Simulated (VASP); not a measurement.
GaSe:

```
Se Ga
1.0
     3.74200    0.00000    0.00000
    -1.87100    3.24067    0.00000
     0.00000    0.00000   15.91900
Se Ga
4 4
Direct
  0.66667 0.33333 0.40000
  0.33333 0.66667 0.90000
  0.66667 0.33333 0.10000
  0.33333 0.66667 0.60000
  0.66667 0.33333 0.82300
  0.33333 0.66667 0.32300
  0.66667 0.33333 0.67700
  0.33333 0.66667 0.17700
```

Base run:

| Item | Value |
| --- | --- |
| Program | VASP 6.6.1 |
| Functional | revPBE |
| Potentials or basis | VASP PAW PBE potentials, release 64 (Se, Ga_d) |
| Cutoff | 520 eV |
| k mesh | 6 × 6 × 2 |
| Occupations | fermi-dirac, width 0.05 eV |
| Spin | no spin polarisation |

Its results: band gap on the k mesh 1.31 eV, direct; pressure 4.6 GPa; largest force 1.241 eV/Å.

Problem. After a change of settings the same cell gave: band gap on the k mesh 1.34 eV, direct; pressure 5.1 GPa; largest force 1.245 eV/Å. Which change was it?
A. functional from revPBE to PBE
B. functional from revPBE to RPBE
C. functional from revPBE to PBEsol
D. functional from revPBE to BLYP

Solution. B.

Caveats: the PAW data sets were made with another functional, which shifts forces and pressure a little; this functional lacks dispersion, which binds the layers, so the pressure and a relaxed spacing across them are unreliable.

Wall-clock times with 8 atoms in the input: RPBE band structure, 11 min; PBE band structure, 12 min; PBEsol band structure, 12 min; BLYP band structure, 13 min; revPBE band structure, 13 min. They ran on one MPI rank of AMD EPYC 9R45 (Zen 5). Launch command: `mpirun -np 1 vasp_std > vasp.out`. This isn't a like-for-like benchmark. The hosts were shared, so the times are rough.
